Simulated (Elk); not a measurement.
# La2BiO2: the cost of one run

Program: Elk 11.2.3 with local patches. Level of theory: DFT PBEsol, with the methods named in each step. These are calculated values, not measurements.

### 1 Starting point

Symmetry: I4/mmm, No. 139, tetragonal system. Conventional cell: a = 4.074 Å, b = 4.074 Å, c = 14.207 Å, α = 90.00°, β = 90.00°, γ = 90.00°. La (site symmetry 4mm) has 4 O at 2.37 Å as nearest neighbours. Bi (site symmetry 4/mmm) is surrounded by 8 La at 3.71 Å and 4 Bi at 4.07 Å and 8 O at 4.09 Å. O (site symmetry -4m2) is surrounded by 4 La at 2.37 Å.

As a file:

```
La Bi O
1.0
    -2.03704    2.03704    7.10341
     2.03704   -2.03704    7.10341
     2.03704    2.03704   -7.10341
La Bi O
2 1 2
Direct
  0.66467 0.66467 0.00000
  0.33533 0.33533 0.00000
  0.00000 0.00000 0.00000
  0.75000 0.25000 0.50000
  0.25000 0.75000 0.50000
```

Elk's input and logs are in atomic units (hartree, bohr).

Atoms are numbered in the order of the input: La1, La2, Bi3, O4, O5.

### 2 Ground state, Elk

File elk.in:

```
tasks
  0
  10

xctype
  22

rgkmax
  7.0

gmaxvr
  12.0

lmaxapw
  8

lmaxo
  6

lmaxi
  3

nrmtscf
  1.5

nempty
  10

epspot
  1e-06

epsengy
  1e-05

maxscl
  120

lradstp
  4

swidth
  0.003

sppath
  './'

avec
  -3.84945120090 3.84945120090 13.42349149518
  3.84945120090 -3.84945120090 13.42349149518
  3.84945120090 3.84945120090 -13.42349149518

atoms
  3
  'La.in'
  2
  0.664673720000 0.664673720000 0.000000000000   0.000 0.000 0.000
  0.335326280000 0.335326280000 0.000000000000   0.000 0.000 0.000
  'Bi.in'
  1
  0.000000000000 0.000000000000 0.000000000000   0.000 0.000 0.000
  'O.in'
  2
  0.750000000000 0.250000000000 0.500000000000   0.000 0.000 0.000
  0.250000000000 0.750000000000 0.500000000000   0.000 0.000 0.000

ngridk
  9 9 9

wplot
  150 100 1
  -0.45 0.75
```


```
La.in: 0.264906E-06    2.5900    51.9000    700    : rminsp, rmt, rmaxsp, nrmt
Bi.in: 0.219529E-06    2.5900    49.7254    700    : rminsp, rmt, rmaxsp, nrmt
O.in: 0.707107E-06    1.6600    30.4661    300    : rminsp, rmt, rmaxsp, nrmt
```

Started as:

```sh
> OMP_NUM_THREADS=2 elk
```

Q: Estimate wall time and peak memory on 2 threads of Arm Neoverse N1, shared host.

About 2.8 min, with a peak of 0.23 GiB.
